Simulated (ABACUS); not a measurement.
# SiC (Moissanite 3C) (F-43m) in ABACUS: a series of runs

One crystal, SiC (Moissanite 3C), is run at these levels: TASK, SOGGA, PBE; tasks: band structure.

Program: ABACUS 3.10.1. These are calculated values, not measurements. Logs are shortened: lines on timing, memory, paths and dates and some standing lists are left out, and cuts for length are marked.

**What was measured.**

“Insight into the structural, elastic and electronic properties of a new orthorhombic 6O-SiC polytype”, 2020, pmc:7200658 quotes, for a bulk crystal of SiC: band gap 2.4 eV (indirect).

The results are compared with them further down.

## 1. Starting point

It takes space group F-43m (No. 216, cubic). The conventional cell has a = 4.358 Å, b = 4.358 Å, c = 4.358 Å, α = 90.00°, β = 90.00°, γ = 90.00°. Si (site symmetry -43m) has 4 C at 1.89 Å as nearest neighbours. Around C (site symmetry -43m) lie 4 Si at 1.89 Å.

## 2. Band structure, TASK

INPUT

```
INPUT_PARAMETERS
suffix              SiC
calculation         nscf
basis_type          pw
pseudo_dir          ./
symmetry            -1
dft_functional      MGGA_X_TASK+LDA_C_PW
ecutwfc             95.0
pseudo_rcut         10
nspin               1
nbands              14
ks_solver           dav
smearing_method     fd
smearing_sigma      0.00367493
scf_thr             1e-08
scf_nmax            100
mixing_type         broyden
mixing_beta         0.7
mixing_tau          1
init_chg            file
pw_diag_thr         1e-07
out_band            1
kpar                4
```

STRU

```
ATOMIC_SPECIES
Si 28.0850 Si_ONCV_PBE-1.2.upf
C 12.0110 C_ONCV_PBE-1.2.upf

LATTICE_CONSTANT
1.8897261246

LATTICE_VECTORS
0.0000000000 2.1790000000 2.1790000000
2.1790000000 0.0000000000 2.1790000000
2.1790000000 2.1790000000 0.0000000000

ATOMIC_POSITIONS
Cartesian

Si
0.0
1
0.0000000000 0.0000000000 0.0000000000 1 1 1

C
0.0
1
3.2685000000 3.2685000000 3.2685000000 1 1 1
```

KPT

```
K_POINTS
12
Line
0.00000000 0.00000000 0.00000000 10 // G
0.50000000 0.00000000 0.50000000 10 // X
0.50000000 0.25000000 0.75000000 10 // W
0.37500000 0.37500000 0.75000000 10 // K
0.00000000 0.00000000 0.00000000 10 // G
0.50000000 0.50000000 0.50000000 10 // L
0.62500000 0.25000000 0.62500000 10 // U
0.50000000 0.25000000 0.75000000 10 // W
0.50000000 0.50000000 0.50000000 10 // L
0.37500000 0.37500000 0.75000000 1 // K
0.62500000 0.25000000 0.62500000 10 // U
0.50000000 0.00000000 0.50000000 1 // X
```

Potentials or basis: SG15 ONCV 1.2 PBE, plane waves.

The run is started by

```
OMP_NUM_THREADS=1 mpirun -np 4 abacus > log
```

running log:

```text
ABACUS v3.10.1

               Atomic-orbital Based Ab-initio Computation at UStc

 ------------------------------------------------------------------------------------

 READING GENERAL INFORMATION
                           global_out_dir = OUT.SiC/
                           global_in_card = INPUT
                               pseudo_dir = ./
                              orbital_dir =
                                    DSIZE = 4
                                    GSIZE = 1

 READING UNITCELL INFORMATION
                                    ntype = 2
                  lattice constant (Bohr) = 1.88973
              lattice constant (Angstrom) = 1

 READING ATOM TYPE 1
                               atom label = Si
                      L=0, number of zeta = 1
                      L=1, number of zeta = 1
                      L=2, number of zeta = 1
             number of atom for this type = 1

 READING ATOM TYPE 2
                               atom label = C
                      L=0, number of zeta = 1
                      L=1, number of zeta = 1
                      L=2, number of zeta = 1
             number of atom for this type = 1

                        TOTAL ATOM NUMBER = 2
CARTESIAN COORDINATES ( UNIT =       1.889726124600 Bohr ).
    atom                   x                   y                   z     mag                  vx                  vy                  vz
tauc_Si1            0.0000000000        0.0000000000        0.0000000000  0.0000        0.0000000000        0.0000000000        0.0000000000
tauc_C1            3.2685000000        3.2685000000        3.2685000000  0.0000        0.0000000000        0.0000000000        0.0000000000

                          Volume (Bohr^3) = 139.636
                             Volume (A^3) = 20.6919

 Lattice vectors: (Cartesian coordinate: in unit of a_0)
                   +0              +2.179              +2.179
               +2.179                  +0              +2.179
               +2.179              +2.179                  +0
 Reciprocal vectors: (Cartesian coordinate: in unit of 2 pi/a_0)
            -0.229463           +0.229463           +0.229463
            +0.229463           -0.229463           +0.229463
            +0.229463           +0.229463           -0.229463
 The esolver type has been set to : ksdft_pw

                PAO radial cut off (Bohr) = 10

 Read in pseudopotential file is Si_ONCV_PBE-1.2.upf
                     pseudopotential type = NC
          exchange-correlation functional = PBE
                 nonlocal core correction = 0
                        valence electrons = 4
                                     lmax = 1
                           number of zeta = 0
                     number of projectors = 4
                           L of projector = 0
                           L of projector = 0
                           L of projector = 1
                           L of projector = 1
 XC functional updated to : MGGA_X_TASK+LDA_C_PW
          exchange-correlation functional = MGGA_X_TASK+LDA_C_PW
                PAO radial cut off (Bohr) = 10

 Read in pseudopotential file is C_ONCV_PBE-1.2.upf
                     pseudopotential type = NC
          exchange-correlation functional = PBE
                 nonlocal core correction = 0
                        valence electrons = 4
                                     lmax = 1
                           number of zeta = 0
                     number of projectors = 4
                           L of projector = 0
                           L of projector = 0
                           L of projector = 1
                           L of projector = 1
 XC functional updated to : MGGA_X_TASK+LDA_C_PW
          exchange-correlation functional = MGGA_X_TASK+LDA_C_PW
     initial pseudo atomic orbital number = 0

 SETUP THE ELECTRONS NUMBER
            electron number of element Si = 4
      total electron number of element Si = 4
             electron number of element C = 4
       total electron number of element C = 4
            AUTOSET number of electrons:  = 8
                           occupied bands = 4
                                   NBANDS = 14
                                   NLOCAL = 18

 SETUP THE PLANE WAVE BASIS
 energy cutoff for charge/potential (unit:Ry) = 380
            fft grid for charge/potential = [ 40, 40, 40 ]
                        fft grid division = [ 1, 1, 1 ]
        big fft grid for charge/potential = [ 40, 40, 40 ]
                                     nbxx = 64000
                                     nrxx = 64000

 SETUP PLANE WAVES FOR CHARGE/POTENTIAL
                    number of plane waves = 17477
                         number of sticks = 889

 PARALLEL PW FOR CHARGE/POTENTIAL
     PROC   COLUMNS(POT)             PW
        1            889          17477
 --------------- sum -------------------
        1            889          17477
                            number of |g| = 220
                                  max |g| = 34.3299
                                  min |g| = 0

----------- Double Check Mixing Parameters Begin ------------
mixing_type: broyden
mixing_beta: 0.7
mixing_gg0: 1
mixing_gg0_min: 0.1
mixing_ndim: 8
----------- Double Check Mixing Parameters End ------------

 SETUP K-POINTS
                                    nspin = 1
                                   nkstot = 102
K-POINTS DIRECT COORDINATES
 KPOINTS    DIRECT_X    DIRECT_Y    DIRECT_Z  WEIGHT
       1  0.00000000  0.00000000  0.00000000  1.0000
       2  0.05000000  0.00000000  0.05000000  1.0000
       3  0.10000000  0.00000000  0.10000000  1.0000
       4  0.15000000  0.00000000  0.15000000  1.0000
       5  0.20000000  0.00000000  0.20000000  1.0000
       6  0.25000000  0.00000000  0.25000000  1.0000
[... 22 lines left out ...]
      29  0.40000000  0.35000000  0.75000000  1.0000
      30  0.38750000  0.36250000  0.75000000  1.0000
[... 72 further k points ...]

           k-point number in this process = 26
       minimum distributed K point number = 25

[... K-POINTS CARTESIAN COORDINATES: 26 rows ...]

[... K-POINTS DIRECT COORDINATES: 26 rows ...]

 SETUP PLANE WAVES FOR WAVE FUNCTIONS
     energy cutoff for wavefunc (unit:Ry) = 95
              fft grid for wave functions = [ 40, 40, 40 ]
                    number of plane waves = 2741
                         number of sticks = 253

 PARALLEL PW FOR WAVE FUNCTIONS
     PROC   COLUMNS(POT)             PW
        1            253           2741
 --------------- sum -------------------
        1            253           2741

 SETUP NONLOCAL PSEUDOPOTENTIALS IN PLANE WAVE BASIS
 Si non-local projectors:
 projector 1 L=0
 projector 2 L=0
 projector 3 L=1
 projector 4 L=1
 C non-local projectors:
 projector 1 L=0
 projector 2 L=0
 projector 3 L=1
 projector 4 L=1
      TOTAL NUMBER OF NONLOCAL PROJECTORS = 16

 Init Non-Local PseudoPotential table :
 Init Non-Local-Pseudopotential done.

                                     npwx = 2200

 -------------------------------------------
 NONSELF-CONSISTENT
 -------------------------------------------
                                 init_chg = file
 try to read charge from file
 Read in the charge density: OUT.SiC//SiC-CHARGE-DENSITY.restart
 try to read kinetic energy density from file
 Read in the kinetic energy density: OUT.SiC//SiC-TAU-DENSITY.restart

 PW ALGORITHM --------------- ION=   1  ELEC=   1--------------------------------
 k(1/102) Iter steps (avg)=14 threshold=1e-07
 k(2/102) Iter steps (avg)=14 threshold=1e-07
 k(3/102) Iter steps (avg)=13 threshold=1e-07
 k(4/102) Iter steps (avg)=13 threshold=1e-07
 k(5/102) Iter steps (avg)=13 threshold=1e-07
 k(6/102) Iter steps (avg)=14 threshold=1e-07
 k(7/102) Iter steps (avg)=15 threshold=1e-07
 k(8/102) Iter steps (avg)=19 threshold=1e-07
 k(9/102) Iter steps (avg)=19 threshold=1e-07
 k(10/102) Iter steps (avg)=16 threshold=1e-07
[... 6 lines left out ...]
 k(17/102) Iter steps (avg)=23 threshold=1e-07
 k(18/102) Iter steps (avg)=20 threshold=1e-07
 k(19/102) Iter steps (avg)=20 threshold=1e-07
 k(20/102) Iter steps (avg)=21 threshold=1e-07
 k(21/102) Iter steps (avg)=20 threshold=1e-07
 k(22/102) Iter steps (avg)=20 threshold=1e-07
 k(23/102) Iter steps (avg)=22 threshold=1e-07
 k(24/102) Iter steps (avg)=23 threshold=1e-07
 k(25/102) Iter steps (avg)=20 threshold=1e-07
 k(26/102) Iter steps (avg)=21 threshold=1e-07
[... levels at 26 k points of this process ...]

 Density error is 0.00000000000
                          Error Threshold = 1.00000000000e-07
----------------------------------------------------------
     Energy           Rydberg                 eV
----------------------------------------------------------
 E_KohnSham     -18.5672537855       -252.6204476942
 E_KS(sigma->0) -18.5672537855       -252.6204476942
 E_Harris       -18.5672537855       -252.6204476942
 E_band         2.9211177207         39.7438455308
 E_one_elec     5.3797872872         73.1957611337
 E_Hartree      2.3129281561         31.4690019880
 E_xc           -5.3287474593        -72.5013286489
 E_Ewald        -20.9312217695       -284.7838821670
 E_entropy(-TS) -0.0000000000        -0.0000000001
 E_descf        0.0000000000         0.0000000000
 E_exx          0.0000000000         0.0000000000
 E_Fermi        1.0116288062         13.7639160255
----------------------------------------------------------

 charge density convergence is achieved
 final etot is -252.62044769 eV
 EFERMI = 13.763916025 eV

 STATE ENERGY(eV) AND OCCUPATIONS    NSPIN == 1
 1/26 kpoint (Cartesian) = 0.0000 0.0000 0.0000 (2133 pws)
       1       -7.01221      0.0196078
       2        12.6625      0.0196078
       3        12.6625      0.0196078
       4        12.6625      0.0196078
       5        19.9636    2.77219e-56
       6        21.6030    1.59617e-70
       7        21.6030    1.59617e-70
       8        21.6030    1.59617e-70
       9        30.4873        0.00000
      10        30.4873        0.00000
      11        33.5474        0.00000
      12        34.9676        0.00000
      13        34.9676        0.00000
      14        34.9676        0.00000

 2/26 kpoint (Cartesian) = 0.0000 0.022946 0.0000 (2149 pws)
       1       -6.93298      0.0196078
       2        12.3708      0.0196078
       3        12.4886      0.0196078
       4        12.4886      0.0196078
       5        20.2495    9.10301e-59
       6        21.3971    9.80576e-69
       7        21.8623    8.93498e-73
       8        21.8623    8.93498e-73
       9        29.5516        0.00000
      10        30.5836        0.00000
      11        33.8450        0.00000
      12        35.1255        0.00000
      13        35.1255        0.00000
      14        35.6785        0.00000

 3/26 kpoint (Cartesian) = 0.0000 0.045893 0.0000 (2153 pws)
       1       -6.69617      0.0196078
       2        11.6145      0.0196078
       3        12.0291      0.0196078
       4        12.0291      0.0196078
       5        20.7831    2.11123e-63
       6        20.9771    4.36390e-65
       7        22.5743    5.83944e-79
       8        22.5743    5.83944e-79
       9        27.8362        0.00000
      10        30.8724        0.00000
      11        34.7420        0.00000
      12        35.5987        0.00000
      13        35.5987        0.00000
      14        36.7927        0.00000

 4/26 kpoint (Cartesian) = 0.0000 0.068839 0.0000 (2169 pws)
       1       -6.30454      0.0196078
       2        10.5925      0.0196078
       3        11.4118      0.0196078
       4        11.4118      0.0196078
       5        20.0138    1.01479e-56
       6        21.5224    7.99814e-70
       7        23.6015    6.98141e-88
       8        23.6015    6.98141e-88
       9        26.4760        0.00000
      10        31.3530        0.00000
      11        36.0792        0.00000
      12        36.3825        0.00000
      13        36.3825        0.00000
      14        37.7830        0.00000

 5/26 kpoint (Cartesian) = 0.0000 0.091785 0.0000 (2181 pws)
       1       -5.76326      0.0196078
       2        9.43140      0.0196078
       3        10.7492      0.0196078
       4        10.7492      0.0196078
       5        19.0597    1.96647e-48
       6        21.3383    3.17847e-68
       7        24.8178        0.00000
       8        24.8178        0.00000
       9        26.2786        0.00000
      10        32.0245        0.00000
      11        37.4575        0.00000
      12        37.4575        0.00000
      13        37.6169        0.00000
      14        38.8134        0.00000

 6/26 kpoint (Cartesian) = 0.0000 0.11473 0.0000 (2181 pws)
       1       -5.08097      0.0196078
       2        8.18999      0.0196078
       3        10.1163      0.0196078
       4        10.1163      0.0196078
       5        18.0240    1.95049e-39
       6        20.5038    5.63537e-61
       7        26.1325        0.00000
       8        26.1325        0.00000
       9        27.1559        0.00000
      10        32.8848        0.00000
      11        38.7613        0.00000
      12        38.7613        0.00000
      13        38.8904        0.00000
      14        40.2807        0.00000

[... levels at 20 further k points ...]

 --------------------------------------------
 !FINAL_ETOT_IS -252.6204476942459 eV
 --------------------------------------------

 Output bands in file: OUT.SiC/BANDS_1.dat
```

Run time: 20 s. Hardware: 4 MPI ranks of Intel Xeon Platinum 8488C (Sapphire Rapids), shared host; peak memory 0.36 GiB.

Results:

```yaml
Band_gap_along_the_path: 2.17 eV, indirect (least direct gap 6.33 eV)
```

Levels at the corners of the path, in eV from the Fermi level:
```tsv
point	band 2	band 3	band 4	band 5	band 6	band 7
Γ	-1.04	-1.04	-1.04	6.26	7.90	7.90
X	-10.86	-5.20	-5.20	1.13	4.39	17.61
W	-9.93	-7.36	-6.88	6.15	10.58	10.80
K	-10.23	-7.98	-4.45	3.22	8.84	14.32
Γ	-1.04	-1.04	-1.04	6.26	7.90	7.90
L	-11.71	-2.46	-2.46	5.52	7.99	7.99
U	-10.23	-7.98	-4.45	3.22	8.84	14.32
W	-9.93	-7.36	-6.88	6.15	10.58	10.80
L	-11.71	-2.46	-2.46	5.52	7.99	7.99
K	-10.23	-7.98	-4.45	3.22	8.84	14.32
U	-10.23	-7.98	-4.45	3.22	8.84	14.32
X	-10.86	-5.20	-5.20	1.13	4.39	17.61
```

Caveat: the density is read from an earlier self-consistent run, whose mesh may be coarse.

(Part 1 of 2 ends here.)
